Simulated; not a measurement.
**BN: the effect of functional**

Crystal: BN.

```
N B
1.0
     2.48147    0.00000    0.00000
    -1.24074    2.14902    0.00000
     0.00000    0.00000    6.59116
N B
2 2
Direct
  0.66667 0.33333 0.25000
  0.33333 0.66667 0.75000
  0.66667 0.33333 0.75000
  0.33333 0.66667 0.25000
```

The cell isn't the ideal one: volume scaled by 0.98.

Alike in all runs:

```yaml
Program: an electronic-structure code
Task: single point
Potentials_or_basis: all-electron LAPW, scalar-relativistic
Basis_error_allowed: 0.002 eV/atom
k_mesh: 12 × 12 × 4
Occupations: fermi-dirac, width 0.05 eV
Spin: no spin polarisation
```

Problem. One run gave: gap on the mesh 4.86 eV; pressure 6.4 GPa. Which functional did it use?
A. PBEsol
B. r2SCAN
C. LDA

Solution. B.

```tsv
functional	cutoff	gap on the mesh (eV)	pressure (GPa)
LDA	489 eV (chosen from the basis error)	4.12	2.3
PBEsol	487 eV (chosen from the basis error)	4.21	7.4
r2SCAN	487 eV (chosen from the basis error)	4.86	6.4
```

Caveats: this functional lacks dispersion, which binds the layers, so the pressure and a relaxed spacing across them are unreliable (some runs).

A k mesh can miss the band edges.

Wall times with 4 atoms in the input: PBEsol single point, 8.5 s on 2 threads of Arm Neoverse V1; LDA single point, 8.8 s on 2 threads of Arm Neoverse V2; r2SCAN single point, 10 s on 2 threads of Arm Neoverse V2. Each time covers all that its run computed. The hosts were shared, and the program was a development build.
